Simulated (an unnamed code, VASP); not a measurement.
# CdO (Monteponite): VASP beside the unnamed code

```xyz
2
Lattice="0.0000 2.3495 2.3495 2.3495 0.0000 2.3495 2.3495 2.3495 0.0000" Properties=species:S:1:pos:R:3 pbc="T T T"
Cd    0.0000    0.0000    0.0000
O     2.3495    2.3495    2.3495
```

Alike in both runs: task relaxation of cell and atoms; functional PBE0; k mesh 5 × 5 × 5; occupations fermi-dirac, width 0.05 eV; no spin polarisation.

```csv
,VASP,unnamed code
version,VASP 6.6.1,unnamed code
potentials or method,"VASP PAW PBE potentials, release 64 (Cd, O)",unnamed-code PAW
plane-wave cutoff (eV),600,420
valence electrons in the cell,18,26
```

The unnamed code gave:

* gap on the k mesh at the Fermi level, each at its own relaxed structure (eV): 1.72
* relaxed volume (Å³/atom): 13.01
* relaxed cell length with the largest relative difference (Å): 3.326

Question: What did VASP give for the same quantities?

Answer: gap on the k mesh at the Fermi level, each at its own relaxed structure (eV): 1.65; relaxed volume (Å³/atom): 13.13; relaxed cell length with the largest relative difference (Å): 3.336.

The two sets of potentials don't hold the same shells in valence.

Caveats: the k mesh is coarse (spacing up to 0.46 Å⁻¹), so the values aren't converged, least of all with exact exchange; the PAW data sets were made with another functional, which shifts forces and pressure a little (VASP); an odd mesh through Γ misses points on the zone boundary, where band edges often lie (VASP); odd divisions of the mesh miss points on the zone boundary, where band edges often lie, so the gap on the mesh can be too wide (unnamed code); the plane-wave basis is chosen anew once the cell has moved, so the energies of steps on either side of that aren't comparable (unnamed code); the pressure holds a Pulay correction of +0.6 GPa for the finite cutoff (unnamed code); the PAW data sets come from PBE, with cores solved anew for the run's functional, which leaves a small shift of forces and pressure (unnamed code). Zero-point motion and thermal expansion aren't in these numbers.

How long it took:

- unnamed code: 18 s of wall time on 2 threads of an Arm Neoverse V2, started by `dft run input.yaml --threads 2 --pin off --max-ram 5632MiB --backend cpu --events-out ev --progress --plain --runs-dir out`.

Each run was timed once on a host shared with other jobs, which can slow it. The unnamed code's time covers its whole relaxation, of 4 steps. The unnamed code was a development build.
